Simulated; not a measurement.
The system is EuZn2P2.

```xyz
5
Lattice="4.0642 0.0000 0.0000 -2.0321 3.5197 0.0000 0.0000 0.0000 6.9107" Properties=species:S:1:pos:R:3 pbc="T T T"
Eu    0.0000    0.0000    0.0000
Zn    0.0000    2.3465    4.3818
Zn    2.0321    1.1732    2.5289
P     0.0000    2.3465    1.8675
P     2.0321    1.1732    5.0432
```

The cell is a database's computed one.

Base run:

| Quantity | Value |
| --- | --- |
| Program | unnamed code |
| Functional | PBEsol |
| Potentials or basis | built-in PAW |
| Cutoff | 420 eV (not typed: the program's choice for these potentials) |
| k mesh | 6 × 6 × 4 |
| Occupations | fermi-dirac, width 0.05 eV |
| Spin | collinear spin, ferromagnetic start |
| Starting moments | [7.0, 0.0, 0.0, 0.0, 0.0] μB |
| Fixed moment | 7 μB |

Its results: pressure -3.2 GPa; site moments Eu +6.72; Zn +0.01; P -0.02 μB; largest force 0.138 eV/Å.

After a change of settings the same cell gave: pressure -4.7 GPa; site moments Eu +2.17; Zn -0.03; P -0.03 μB; largest force 0.235 eV/Å. Which change was it?
A. fixed moment from 7 μB to 14 μB; moments at the start from [7.0, 0.0, 0.0, 0.0, 0.0] to [14.0, 0.0, 0.0, 0.0, 0.0]
B. fixed moment from 7 μB to 8.8 μB; moments at the start from [7.0, 0.0, 0.0, 0.0, 0.0] to [8.8, 0.0, 0.0, 0.0, 0.0]
C. fixed moment from 7 μB to 1.8 μB; moments at the start from [7.0, 0.0, 0.0, 0.0, 0.0] to [1.8, 0.0, 0.0, 0.0, 0.0]
D. fixed moment from 7 μB to 10.5 μB; moments at the start from [7.0, 0.0, 0.0, 0.0, 0.0] to [10.5, 0.0, 0.0, 0.0, 0.0]

C.

Caveats: the total moment is fixed, so each spin has its own Fermi level; a cell with one magnetic atom can't hold antiferromagnetic order, which such compounds often take; the PAW data sets come from PBE, with cores solved anew for the run's functional, which leaves a small shift of forces and pressure; the thresholds are loose for stress.

Run times: 7 timed runs behind this (PBEsol single point; inputs of 5 atoms) needed 7.7 to 17 s of wall time each (median 10 s), on 2 threads of Arm Neoverse V2. Launch command: `dft run input.yaml --threads 2 --pin off --max-ram 5632MiB --backend cpu --events-out ev --progress --plain --runs-dir out`. The hosts were shared with other jobs. The program was a development build.
